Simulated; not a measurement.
# Ba: relaxation of cell and atoms with PBEsol+D3(BJ)

Ba:

```
Ba
1.0
     4.31161    0.00000    0.00000
    -2.15581    3.73397    0.00000
     0.00000    0.00000    3.91341
Ba
1
Direct
  0.00000 0.00000 0.00000
```

This isn't the form of Ba at room conditions, which is bcc.

* Program: an electronic-structure code
* Task: relaxation of cell and atoms
* Functional: PBEsol
* Dispersion: D3(BJ)
* Potentials or basis: built-in PAW
* Cutoff: 420 eV (not typed: the program's choice for these potentials)
* k mesh: 7 × 7 × 7
* Occupations: fermi-dirac, width 0.05 eV
* Spin: no spin polarisation

```
Relaxed volume                         : 50.06 Å³/atom
Relaxed cell                           : a = 3.969 Å, b = 3.969 Å, c = 3.669 Å, α = 90.00°, β = 90.00°, γ = 120.00°
Space group after relaxing (to 0.05 Å) : P6/mmm (No. 191)
Energy gained by relaxing              : 76.2 meV/atom
Ionic steps                            : 6
Pressure after relaxing                : 0.0 GPa
Band gap on the k mesh                 : none (metal or under the smearing width)
```

The path:
| step | energy change (eV) | largest force (eV/Å) | volume (Å³) |
| --- | --- | --- | --- |
| 1 | 0.0000 | 0.0000 | 63.00 |
| 2 | -0.0269 | 0.0000 | 60.07 |
| 3 | -0.0729 | 0.0000 | 52.41 |
| 4 | -0.0759 | 0.0000 | 49.35 |
| 5 | -0.0763 | 0.0000 | 50.06 |
| 6 | -0.0762 | 0.0000 | 50.06 |

Final structure:
```cif
data_structure
_symmetry_space_group_name_H-M 'P 1'
_symmetry_Int_Tables_number 1
_cell_length_a 3.9693
_cell_length_b 3.9693
_cell_length_c 3.6686
_cell_angle_alpha 90.000
_cell_angle_beta 90.000
_cell_angle_gamma 120.000
_cell_volume 50.06
loop_
_atom_site_label
_atom_site_type_symbol
_atom_site_fract_x
_atom_site_fract_y
_atom_site_fract_z
_atom_site_occupancy
Ba1 Ba 0.00000 0.00000 0.00000 1
```

Levels at points of the mesh, in eV from the Fermi level:
```
           k point  band 1  band 2  band 3  band 4  band 5  band 6  band 7  band 8  band 9
(0.00, 0.00, 0.00)  -28.80  -13.46  -13.46  -13.36   -2.73   -0.05    1.94    1.94    4.61
```

Wall time 5 s on 2 threads of Arm Neoverse V1 (shared host), peak memory 0.31 GiB.

Caveat: the volume moved by over 15 %; the plane-wave basis is chosen anew once the cell has moved, so the energies of steps on either side of that aren't comparable; pairwise dispersion overbinds metals, which lowers pressure and volume; the PAW data sets come from PBE, with cores solved anew for the run's functional, which leaves a small shift of forces and pressure. The run has no spin-orbit coupling, so splittings on Ba are missing.
